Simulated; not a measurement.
Convergence of Al2O3 with the plane-wave cutoff

Computed with DFT LDA, scalar-relativistic, plane waves, PAW.

```yaml
crystal:
  lattice:
    - [1.50084, 0.86651, 5.76671]
    - [-1.50084, 0.86651, 5.76671]
    - [0.00000, -1.73302, 5.76671]
  atoms:
    - { symbol: Al, position: [0.80706, 0.80706, 0.80706] }
    - { symbol: Al, position: [0.30674, 0.30674, 0.30674] }
    - { symbol: O, position: [0.97183, 0.97183, 0.97183] }
    - { symbol: O, position: [0.41788, 0.41788, 0.41788] }
    - { symbol: O, position: [0.19349, 0.19349, 0.19349] }
```

| Item | Value |
| --- | --- |
| Γ-centred k-mesh | 12×12×12 |
| occupation rule | Gaussian smearing, 0.02 eV |
| spin treatment | unpolarised |
| valence charge of the PAW sets | Al 3, O 6 |

The atoms stay fixed while the plane-wave cutoff is varied. ΔE is the energy extrapolated to zero smearing, less that of the reference run (850 eV). The cell isn't necessarily relaxed at this level. Pressure is positive in compression and holds a correction for the finite cutoff (Pulay stress).

Times are rough; the reference took 15 s on 1 thread of Intel(R) Xeon(R) 6975P-C (Granite Rapids), with other jobs on the host, peak memory 0.65 GiB.

```
cutoff (eV)  ΔE (meV/atom) P (GPa) largest change of a force component (eV/Å) gap on mesh (eV) plane waves at Γ  wall time (s)
        150          12559    -5.01                                       0.885             2.252               173            2.4
        200           4266    10.84                                       0.138             3.271               283            2.9
        250           1194    -0.46                                       0.087             4.083               399            3.3
        300              ?        ?                                           ?                 ?                 ?              ?
        350           71.2    -4.39                                       0.012             4.192               659            4.8
        380           26.2    -4.02                                       0.005             4.215               757              5
        420           5.76    -3.91                                       0.001             4.217               841            9.3
        460              ?        ?                                           ?                 ?                 ?              ?
        520              ?        ?                                           ?                 ?                 ?              ?
        600              ?        ?                                           ?                 ?                 ?              ?
        700           0.37    -3.91                                       0.000             4.220              1909             11
        850           0.00    -3.91                                       0.000             4.220              2541             15
```

(1) Fill in the withheld rows.

Answers

(1) The withheld rows:

```
cutoff (eV)  ΔE (meV/atom) P (GPa) largest change of a force component (eV/Å) gap on mesh (eV) plane waves at Γ  wall time (s)
        300            306    -4.91                                       0.019             4.180               539            4.2
        460           1.33    -3.90                                       0.000             4.220               999            7.1
        520           0.64    -3.89                                       0.000             4.220              1233            7.4
        600           0.47    -3.90                                       0.000             4.220              1457            9.6
```

This form isn't the usual stable structure of the compound.